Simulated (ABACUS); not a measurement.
**CaNi2 in ABACUS: the effect of Hubbard term**

Crystal: CaNi2.

```
Ni Ca
1.0
     5.03837    0.00000    0.00000
     2.51918    4.36336    0.00000
     2.51918    1.45445    4.11381
Ni Ca
4 2
Direct
  0.12500 0.12500 0.62500
  0.12500 0.62500 0.12500
  0.62500 0.12500 0.12500
  0.12500 0.12500 0.12500
  0.75000 0.75000 0.75000
  0.50000 0.50000 0.50000
```

The cell is a database's computed one.

Alike in all runs:

| Quantity | Value |
| --- | --- |
| Program | ABACUS 3.10.1 |
| Task | single point |
| Functional | LDA |
| Potentials or basis | PseudoDojo NC SR 0.4.1 LDA standard |
| Cutoff | 1361 eV |
| Density cutoff | 5442 eV |
| Basis | DZP LCAO (the cutoffs set its grid) |
| k mesh | 4 × 4 × 4 |
| Occupations | fermi-dirac, width 0.05 eV |
| Spin | collinear spin, antiferromagnetic start |
| Starting moments | [1.0, -1.0, 1.0, -1.0, 0.0, 0.0] μB |
| Radial cutoff of the potentials (pseudo_rcut) | 7 bohr |
| Orbital files | Ni Ni_confined-atom_7au_3s2p2d1f.orb, Ca Ca_confined-atom_9au_3s2p2d.orb |
| SCF threshold on the density | 1e-06 |
| Max SCF steps | 120 |
| Eigensolver | genelpa |

Task: One run gave: pressure -7.5 GPa. Which Hubbard term did it use?
A. Ni d U = 4 eV
B. Ni d U = 6 eV
C. Ni d U = 2 eV
D. none

Result: C.

| Hubbard term | pressure (GPa) |
| --- | --- |
| none | -6.8 |
| Ni d U = 2 eV | -7.5 |
| Ni d U = 4 eV | -8.1 |
| Ni d U = 6 eV | -8.8 |

Caveats: all runs use coarse meshes; the atomic orbitals were generated for these runs and aren't a published set; the basis of atomic orbitals isn't converged, which shifts pressures, moduli and gaps; the U is typed as a test and isn't derived for this compound (some runs).

Not every run made on this cell is shown here.

Wall-clock times with 6 atoms in the input: LDA single point, 77 s; LDA+U single point (3 runs), 81 s to 2 min each. They ran on 4 MPI ranks of Intel Xeon 6975P-C (Granite Rapids). The times give a sense of scale, and aren't a controlled comparison. The hosts were shared with other jobs, which can slow a run.
